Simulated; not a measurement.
**ZrS3: equation of state with LDA**

The system is ZrS3.

```
Zr S
1.0
     5.17848    0.00000    0.00000
     0.00000    3.65162    0.00000
    -1.18822    0.00000    9.12082
Zr S
2 6
Cartesian
  3.2901 0.9129 3.1760
  0.7002 2.7387 5.9448
  2.2588 2.7387 1.6070
  1.7315 0.9129 7.5138
  3.2899 2.7387 5.0419
  0.7004 0.9129 4.0789
  -0.3281 0.9129 7.5164
  4.3184 2.7387 1.6044
```

The cell comes from a database or a generator and needn't be the stable form of this composition.

- Program: an electronic-structure code
- Task: equation of state
- Functional: LDA
- Potentials or basis: built-in PAW
- Cutoff: 420 eV
- Density cutoff: 1680 eV
- k mesh: 5 × 7 × 3
- Occupations: fermi-dirac, width 0.05 eV
- Spin: no spin polarisation

- Equilibrium volume: 20.56 Å³/atom
- Bulk modulus at fixed shape and positions: 104 GPa
- Pressure derivative of the bulk modulus: 4.2

Energy against volume, from the lowest point:
| volume (Å³/atom) | energy (meV/atom) |
| --- | --- |
| 20.266 | 1.08 |
| 20.697 | 0.00 |
| 21.128 | 4.56 |
| 21.559 | 14.19 |
| 21.990 | 28.37 |
| 22.422 | 46.62 |
| 22.853 | 68.53 |

All runs of the series together: 29 s on 4 threads of Intel(R) Xeon(R) Platinum 8488C (Sapphire Rapids) (shared host).

Caveat: the cell was scaled at fixed shape and fractional positions, which overstates the stiffness of a crystal with free parameters, most of all of layers and chains.
